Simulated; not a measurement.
A plane-wave DFT run (scalar-relativistic PAW potentials unless the input names others): input and command.

```yaml
crystal:
  lattice:
    - [-4.4380881407, 0.0, 0.0]
    - [-2.2190440703, -3.8434970741, 0.0]
    - [2.2190440703, 1.2811656914, 14.8358172674]
  atoms:
    - { symbol: Bi, position: [0.6964666923, 0.6964666923, 0.736500077] }
    - { symbol: Bi, position: [0.2744550309, 0.2744550309, 0.4704650928] }
    - { symbol: Bi, position: [0.1446867425, 0.1446867425, 0.0811602275] }
    - { symbol: Bi, position: [0.8487031285, 0.8487031285, 0.1932093854] }
    - { symbol: Te, position: [-0.0145391384, -0.0145391384, 0.6034825849] }
    - { symbol: Te, position: [0.4014536456, 0.4014536456, 0.8514609369] }
    - { symbol: Te, position: [0.5694680776, 0.5694680776, 0.3555042329] }
basis:
  ecutwfc: "520 ev"
kpoints:
  mp_grid: { grid: [9, 9, 3] }
hamiltonian:
  xc: pbesol
scf:
  occupations: { method: gaussian, width: 0.03 }
  max_iter: 60
output:
  forces: true
  eigenvalues: true
  stress: true
```

```bash
dft run input.yaml --threads 2 --pin off --max-ram 5120MiB --backend cpu --events-out ev --progress --plain --runs-dir out
```

Problem. Will this input run?

Solution. The program refuses it, because of a cutoff in the wrong unit (basis.ecutwfc: 420 → "520 ev"). With the sound run's settings it is accepted.

Abridged log:
```
Error: YAML parse error: error: line 15 column 12: unknown unit factor `ev` — a unit is read by its exact case: `eV` is a unit here, `ev` is not
  --> <input>:15:12
   |
13 |     - { symbol: Te, position: [0.5694680776, 0.5694680776, 0.3555042329] }
14 | basis:
15 |   ecutwfc: "520 ev"
   |            ^ unknown unit factor `ev` — a unit is read by its exact case: `eV` is a unit here, `ev` is not
16 | kpoints:
17 |   mp_grid: { grid: [9, 9, 3] }
   |
```